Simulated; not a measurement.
## Settings and field gradients in ZrO2 with carbon replacing Zr

Cell: a supercell of ZrO2 (space group Pca2_1) built from an entry of the Crystallography Open Database (COD), with all atoms left at the host's positions.

```
CELL_PARAMETERS angstrom
-5.26000 5.06800 5.07700
5.26000 -5.06800 5.07700
5.26000 5.06800 -5.07700
ATOMIC_POSITIONS crystal
C 0.74150 0.86000 0.85150
Zr 0.24150 0.36000 0.85150
Zr 0.24150 0.86000 0.35150
Zr 0.74150 0.36000 0.35150
Zr 0.25850 0.14000 0.14850
Zr 0.75850 0.64000 0.14850
Zr 0.75850 0.14000 0.64850
Zr 0.25850 0.64000 0.64850
Zr 0.50850 0.61000 0.36850
Zr 0.00850 0.11000 0.36850
Zr 0.00850 0.61000 0.86850
Zr 0.50850 0.11000 0.86850
Zr 0.49150 0.39000 0.63150
Zr 0.99150 0.89000 0.63150
Zr 0.99150 0.39000 0.13150
Zr 0.49150 0.89000 0.13150
O 0.91300 0.76650 0.78550
O 0.41300 0.26650 0.78550
O 0.41300 0.76650 0.28550
O 0.91300 0.26650 0.28550
O 0.23100 0.37750 0.21450
O 0.73100 0.87750 0.21450
O 0.73100 0.37750 0.71450
O 0.23100 0.87750 0.71450
O 0.48100 0.51650 0.10350
O 0.98100 0.01650 0.10350
O 0.98100 0.51650 0.60350
O 0.48100 0.01650 0.60350
O 0.66300 0.62750 0.89650
O 0.16300 0.12750 0.89650
O 0.16300 0.62750 0.39650
O 0.66300 0.12750 0.39650
O 0.23150 0.38550 0.61700
O 0.73150 0.88550 0.61700
O 0.73150 0.38550 0.11700
O 0.23150 0.88550 0.11700
O 0.51850 0.36450 0.38300
O 0.01850 0.86450 0.38300
O 0.01850 0.36450 0.88300
O 0.51850 0.86450 0.88300
O 0.26850 0.13550 0.40400
O 0.76850 0.63550 0.40400
O 0.76850 0.13550 0.90400
O 0.26850 0.63550 0.90400
O 0.48150 0.61450 0.59600
O 0.98150 0.11450 0.59600
O 0.98150 0.61450 0.09600
O 0.48150 0.11450 0.09600
```

Sites (sets of like atoms) are named by element and the number of their first atom in this list.

Reference run. Computed with an electronic-structure code: DFT, PBE, plane waves and PAW, scalar-relativistic, 420 eV cutoff, Γ-centred 3×3×3 k-points, Fermi–Dirac smearing 0.01 eV.

It gives V_zz (10²¹ V/m²) C 0.25 (η 0.67), O26 14.73 (η 0.24), Zr7 -5.08 (η 0.87), among others. Each of these runs changes the input as listed (caps on SCF iterations aside):

A. kpoints.mp_grid.kspacing: not typed → 0.3
B. basis.ecutwfc: not typed → 800 eV; hamiltonian.xc: pbe → r2scan

**Question.** Which of these changes matter for the gradients?

**Answer.** 

| run | C V_zz (η) | O26 V_zz (η) | Zr7 V_zz (η) | largest change of a gradient tensor, all atoms | note |
| --- | --- | --- | --- | --- | --- |
| A | – | – | – | – | refused: invalid value for `kpoints.mp_grid.kspacing`: mutually exclusive with `grid` — set one or the other |
| B | 0.29 (0.56) | 16.26 (0.25) | -5.13 (0.86) | 1.54 | converged; another functional; a gap opens |

Run B moves a gradient tensor by up to 1.54, on O26 (V_zz from 14.73 to 16.26); against its own size the tensor moves most on O27 among sites above 0.3 (by 0.17, V_zz from -0.91 to 1.02). Run A holds both a mesh and a spacing.

Run B changes basis.ecutwfc, hamiltonian.xc together, so the table can't tell their shares apart.

On the reference run: The run isn't spin-polarised, and a state with spin may lie lower. The defect repeats with the cell of 48 atoms, so it feels its images: sites between two images don't show the values beside a lone defect, and zeros or small values of η there can come from the images' arrangement. O and Zr carry a gradient in the pure host already, so the values there aren't the defect's effect alone. The defect cell has no gap above 0.1 eV on its mesh, so the values can hang on the smearing and the k-mesh. Without spin–orbit coupling (the program notes it for Zr) the gradients can shift by some per cent, and by up to a factor of two, as the program warns. The neighbours have not yet relaxed around the defect (largest force 1.7 eV/Å), so a real crystal will differ.
